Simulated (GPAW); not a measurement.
Runs of GPAW 26.7.0 on Te. The structure is trigonal, space group P3_121 (No. 152). The conventional cell has a = 4.454 Å, b = 4.454 Å, c = 5.924 Å, α = 90.00°, β = 90.00°, γ = 120.00°. Te (site symmetry 2) has 2 Te at 2.86 Å as nearest neighbours. 

```tsv
task	level	potentials or basis	spin	cell	k mesh	cutoff (eV)	band path	band points	hybrids on these orbitals	oneshot functional	optimizer	gap on the mesh (eV)	pressure (GPa)	largest force (eV/Å)
band structure	LDA	PAW data sets generated in the run's folder for this functional, pw	off	as given	5 × 5 × 3	600	GMKGALHA,LM,KH	100	-	-	-	-	(a)	0.03
band structure	PBE	PAW data sets generated in the run's folder for this functional, pw	off	as given	5 × 5 × 3	600	GMKGALHA,LM,KH	80	-	-	-	-	(b)	(c)
one-shot levels of the hybrid HSE06	PBE	GPAW PAW data sets (gpaw-data 1.2.1), pw	off	as given	4 × 4 × 3	500	-	-	["HSE06", "B3LYP", "PBE0"]	HSE06	-	0.79	1.2	0.10
relaxation of cell and atoms	r2SCAN	GPAW PAW data sets (gpaw-data 1.2.1), pw	off	relaxed to 10 GPa	5 × 5 × 3	600	-	-	-	-	LBFGS	0.81	10.0	-
band structure	PBEsol	PAW data sets generated in the run's folder for this functional, pw	SOC, no magnetisation	as given	5 × 5 × 3	600	GMKGALHA,LM,KH	60	-	-	-	-	-1.3	0.08
```

Alike in all rows: smearing fermi-dirac 0.05 eV.

Q: Fill in the values left out.

A: (a) -2.3; (b) 1.1; (c) 0.12.

Caveats: spin-orbit coupling is left out, which moves the levels of the heavy elements (some runs); an odd mesh through Γ misses points on the zone boundary, where band edges often lie (some runs); the cutoff is short for stress and forces, so pressures can be off by a GPa or more (some runs); energy and the plain gap are those of the semilocal run (some runs); the hybrids' values are one shot on its orbitals and mesh (some runs); the real-space grid changes only in steps as the cell moves (some runs).

A k mesh can miss the band edges, and rows without SOC leave out spin-orbit coupling on Te.

Run times: 5 timed runs behind this (inputs of 3 atoms) needed 83 s to 19 min of wall time each (median 2 min), on one thread of Arm Neoverse V2. Among them: PBEsol band structure, 83 s; PBE band structure, 1.7 min; LDA band structure, 2 min; r2SCAN cell relaxation, 19 min. The times give a sense of scale, and aren't a controlled comparison. The hosts were shared, so the times are rough.
